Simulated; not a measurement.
W2N3 (P6_3/mmc), work and stress of cleavage

These are results of DFT PBE, scalar-relativistic, plane waves, PAW, not measurements. Settings: plane waves to 420 eV, k-mesh 15×15×3 (Γ-centred), Gaussian smearing 0.15 eV. Spin–orbit coupling is left out, which can shift energies with elements as heavy as these. No spin polarisation. Energies are free energies at this smearing, counted from the undisturbed cell; pressure is positive in compression.

Reference structure (relaxed at this level; it needn't be the usual structure):

```yaml
crystal:
  lattice:
    - [-2.91096, 0.00000, 0.00000]
    - [-1.45548, -2.52097, 0.00000]
    - [0.00000, 0.00000, 17.15500]
  atoms:
    - { symbol: W, position: [0.66667, 0.66667, 0.45725] }
    - { symbol: W, position: [0.33333, 0.33333, 0.12825] }
    - { symbol: W, position: [0.33333, 0.33333, 0.95725] }
    - { symbol: W, position: [0.66667, 0.66667, 0.62825] }
    - { symbol: N, position: [0.66667, 0.66667, 0.19308] }
    - { symbol: N, position: [0.33333, 0.33333, 0.39242] }
    - { symbol: N, position: [0.33333, 0.33333, 0.69308] }
    - { symbol: N, position: [0.66667, 0.66667, 0.89242] }
    - { symbol: N, position: [0.66667, 0.66667, 0.04275] }
    - { symbol: N, position: [0.33333, 0.33333, 0.54275] }
```

The cell holds layers and no dispersion correction was added, so their binding is poorly described.

The cut lies on the cell's a–b face, a (0 0 1) plane (indices in the standard cell, whose axes needn't be the Cartesian ones shown) of area 7.34 Å², between layers 1.47 Å apart. Vector c is lengthened by d along the normal with the atoms' Cartesian places fixed: one unrelaxed cut a cell. The traction is positive where the two halves pull on each other.

| d (Å) | energy (J/m²) | traction (GPa) |
| --- | --- | --- |
| -0.30 | 2.10 | -158.3 |
| -0.15 | 0.46 | -65.2 |
| 0.00 | 0.00 | -0.4 |
| 0.25 | 0.82 | 56.9 |
| 0.50 | 2.50 | 73.1 |
| 0.75 | 4.30 | 68.9 |
| 1.00 | 5.87 | 54.9 |
| 1.50 | 7.74 | 23.8 |
| 2.00 | 8.58 | 11.5 |
| 3.00 | 9.14 | 2.3 |
| 4.50 | 9.31 | 0.5 |
| 6.00 | 9.36 | 0.2 |

Question: What are the work of separation and the cleavage stress, and do they fit the universal binding curve?

Answer: The energy levels off near W ≈ 9.36 J/m² (the traction is down to 0.2 GPa), the energy of the two unrelaxed faces, 4.68 J/m² each on average. The largest sampled traction is 73.1 GPa at d = 0.50 Å, and a parabola through it and its two neighbours peaks at σ_max ≈ 74.0 GPa, d ≈ 0.57 Å. The curve E = W[1 − (1 + d/ℓ)exp(−d/ℓ)] peaks in traction at d = ℓ with σ_max = W/(eℓ); with 1 J/m² per Å = 10 GPa this W and σ_max give ℓ = 0.47 Å. A parabola through that curve at the same three d peaks at 0.51 Å, against 0.57 Å here, a fair fit. Real crystals break at far lower stress, because cracks concentrate it, and on the plane of lowest W, which needn't be this one.

The cut is rigid; relaxing the faces lowers these energies and usually the stresses.

In a metal these slopes depend on the k mesh and the smearing.

Cost: 12 runs of about 6.2 core-minutes in all, on Oxide Virtual Turin-like Processor (Zen 5) (shared hosts).